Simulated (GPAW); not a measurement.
A run of GPAW 26.7.0 is set up as follows.

run.py

```python
from ase.dft.bandgap import bandgap
from ase.io import read, write
from gpaw import GPAW, PW

atoms = read('Cu2O.cif')

calc = GPAW(mode=PW(800),
            xc={'name': 'BEEF-vdW', 'backend': 'libvdwxc'},
            kpts={'size': (5, 5, 5), 'gamma': True},
            occupations={'name': 'fermi-dirac', 'width': 0.05},
            nbands=51,
            convergence={'density': 1e-05, 'energy': 1e-05},
            maxiter=150,
            txt='gpaw.txt')
atoms.calc = calc
energy = atoms.get_potential_energy()
forces = atoms.get_forces()
calc.write('gs.gpw')
write('result.traj', atoms)
print(f'Energy: {energy:.6f} eV')
print('Forces (eV/A):')
print(forces.round(4))
print('Fermi level:', round(calc.get_fermi_level(), 4), 'eV')
print(f'Gap: {bandgap(calc)[0]:.4f} eV, direct: {bandgap(calc, direct=True)[0]:.4f} eV')

path = atoms.cell.bandpath('GXMGRX,MR', npoints=80, eps=1e-4)
bs_calc = calc.fixed_density(kpts=path, symmetry='off', nbands=72,
                             convergence={'bands': 'CBM+6.0', 'eigenstates': 1e-6}, txt='bands.txt')
bs = bs_calc.band_structure()
bs.write('bs.json')
print(f'Gap on the path: {bandgap(bs_calc)[0]:.4f} eV')
```

Contents of Cu2O.cif:

```cif
data_Cu2O
_cell_length_a 4.26000000
_cell_length_b 4.26000000
_cell_length_c 4.26000000
_cell_angle_alpha 90.00000000
_cell_angle_beta 90.00000000
_cell_angle_gamma 90.00000000
_space_group_name_H-M_alt 'Pn-3m'
_space_group_name_Hall 'P 4n 2 3 -1n'
_space_group_IT_number 224
loop_
_space_group_symop_operation_xyz
'x,y,z'
'-y+1/2,x+1/2,z+1/2'
'-x,-y,z'
'y+1/2,-x+1/2,z+1/2'
'x,-y,-z'
'-y+1/2,-x+1/2,-z+1/2'
'-x,y,-z'
'y+1/2,x+1/2,-z+1/2'
'z,x,y'
'z+1/2,-y+1/2,x+1/2'
'z,-x,-y'
'z+1/2,y+1/2,-x+1/2'
'-z,x,-y'
'-z+1/2,-y+1/2,-x+1/2'
'-z,-x,y'
'-z+1/2,y+1/2,x+1/2'
'y,z,x'
'x+1/2,z+1/2,-y+1/2'
'-y,z,-x'
'-x+1/2,z+1/2,y+1/2'
'-y,-z,x'
'-x+1/2,-z+1/2,-y+1/2'
'y,-z,-x'
'x+1/2,-z+1/2,y+1/2'
'-x+1/2,-y+1/2,-z+1/2'
'y,-x,-z'
'x+1/2,y+1/2,-z+1/2'
'-y,x,-z'
'-x+1/2,y+1/2,z+1/2'
'y,x,z'
'x+1/2,-y+1/2,z+1/2'
'-y,-x,z'
'-z+1/2,-x+1/2,-y+1/2'
'-z,y,-x'
'-z+1/2,x+1/2,y+1/2'
'-z,-y,x'
'z+1/2,-x+1/2,y+1/2'
'z,y,x'
'z+1/2,x+1/2,-y+1/2'
'z,-y,-x'
'-y+1/2,-z+1/2,-x+1/2'
'-x,-z,y'
'y+1/2,-z+1/2,x+1/2'
'x,-z,-y'
'y+1/2,z+1/2,-x+1/2'
'x,z,y'
'-y+1/2,z+1/2,x+1/2'
'-x,z,-y'
loop_
_atom_site_label
_atom_site_type_symbol
_atom_site_symmetry_multiplicity
_atom_site_Wyckoff_symbol
_atom_site_fract_x
_atom_site_fract_y
_atom_site_fract_z
_atom_site_occupancy
Cu1 Cu 4 b 0.7500000000 0.2500000000 0.7500000000 1
O1 O 2 a 0.5000000000 0.5000000000 0.5000000000 1
```

Potentials or basis: GPAW PAW data sets (gpaw-data 1.2.1), pw.

Command:

```bash
$ OMP_NUM_THREADS=1 python run.py
```

(1) What does it give for the band gap on the k mesh?

(2) What does it give for the band gap along the path?

## Answers

(1) 0.63 eV, direct.

(2) 0.63 eV, direct.

Caveat: the PAW data sets were made with another functional, which shifts forces and pressure a little.

**Measured values to compare with.**

“Importance of surface oxygen vacancies for ultrafast hot carrier relaxation and transport in Cu2O”, 2021, arxiv:2103.03167 quotes, for a bulk crystal of Cu2O: band gap 2.17 eV (direct).

A measured gap of Cu2O is 2.17 eV (direct; quoted in “Importance of surface oxygen vacancies for ultrafast hot carrier relaxation and transport in Cu2O”, 2021, arxiv:2103.03167); the calculated 0.63 eV misses it by -1.54 eV. So large a miss can be the level of theory's own, or it may mean another phase, state or a wrong row. The value is that of BEEF-vdW, without temperature or zero-point motion.

The BEEF-vdW band structure behind this (6 atoms in its input) needed 3.9 min (wall time) on one thread of Arm Neoverse V2. The host was shared, so the time is rough.
